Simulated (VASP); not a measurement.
InCl:

```
In Cl
1.0
     2.20572   -6.21994    0.00000
     2.20572    6.21994    0.00000
     0.00000    0.00000    4.54415
In Cl
2 2
Direct
  0.38638 0.61362 0.25010
  0.61362 0.38638 0.75010
  0.15554 0.84446 0.26590
  0.84446 0.15554 0.76590
```

The cell comes from a database or a generator and needn't be the stable form of this composition.

```yaml
Program: VASP 6.6.1
Task: relaxation of cell and atoms
Functional: PBEsol
Potentials_or_basis: VASP PAW PBE potentials, release 64 (In, Cl)
Cutoff: 580 eV
k_mesh: 8 × 8 × 6
Occupations: gaussian, width 0.02 eV
Spin: no spin polarisation
```

At the start: pressure -2.2 GPa; volume 31.17 Å³/atom.

**Question.** How do energy, volume and symmetry change on relaxing?

**Answer.** Over 21 steps the energy falls by 28.5 meV/atom and the volume is 27.33 Å³/atom (-12.3 %); space group Cmcm (No. 63, to 0.05 Å).

Step by step:
| step | energy change (eV) | largest force (eV/Å) | pressure (GPa) | volume (Å³) |
| --- | --- | --- | --- | --- |
| 1 | 0.0000 | 0.1250 | -2.24 | 124.69 |
| 2 | -0.0789 | 0.1031 | -0.93 | 116.99 |
| 3 | -0.0898 | 0.2293 | -0.12 | 113.48 |
| 4 | -0.0898 | 0.2392 | -0.06 | 113.23 |
| 5 | -0.0974 | 0.1957 | -0.04 | 112.45 |
| 6 | -0.1050 | 0.1077 | 0.10 | 110.63 |
| 7 | -0.1088 | 0.0630 | -0.06 | 110.77 |
| 8 | -0.1110 | 0.0395 | -0.36 | 111.06 |
| 9 | -0.1112 | 0.0218 | -0.30 | 111.00 |
| 10 | -0.1128 | 0.0246 | 0.06 | 109.34 |
| 11 | -0.1129 | 0.0195 | -0.01 | 109.62 |
| 12 | -0.1131 | 0.0163 | 0.01 | 109.54 |
| 13 | -0.1135 | 0.0115 | 0.05 | 109.31 |
| 14 | -0.1135 | 0.0124 | 0.08 | 109.19 |
| 15 | -0.1137 | 0.0103 | 0.03 | 109.35 |
| 16 | -0.1137 | 0.0109 | -0.04 | 109.55 |
| 17 | -0.1138 | 0.0073 | -0.02 | 109.50 |
| 18 | -0.1138 | 0.0062 | -0.01 | 109.45 |
| 19 | -0.1138 | 0.0069 | -0.01 | 109.43 |
| 20 | -0.1138 | 0.0057 | 0.00 | 109.40 |
| 21 | -0.1139 | 0.0032 | 0.02 | 109.31 |

Final structure:
```yaml
crystal:
  lattice:
    - [2.11009, -5.94161, 0.00000]
    - [2.11009, 5.94161, 0.00000]
    - [0.00000, 0.00000, 4.35927]
  atoms:
    - { symbol: In, position: [0.39279, 0.60721, 0.25675] }
    - { symbol: In, position: [0.60721, 0.39279, 0.75675] }
    - { symbol: Cl, position: [0.15432, 0.84568, 0.25925] }
    - { symbol: Cl, position: [0.84568, 0.15432, 0.75925] }
```

Caveat: the PAW data sets were made with another functional, which shifts forces and pressure a little.

Time and hardware: the PBEsol cell relaxation behind this (4 atoms in its input) took 24 min (wall time) on one MPI rank of Intel Xeon 6975P-C (Granite Rapids). Launch command: `mpirun -np 1 vasp_std > vasp.out`. The host was shared with other jobs, which can slow a run.
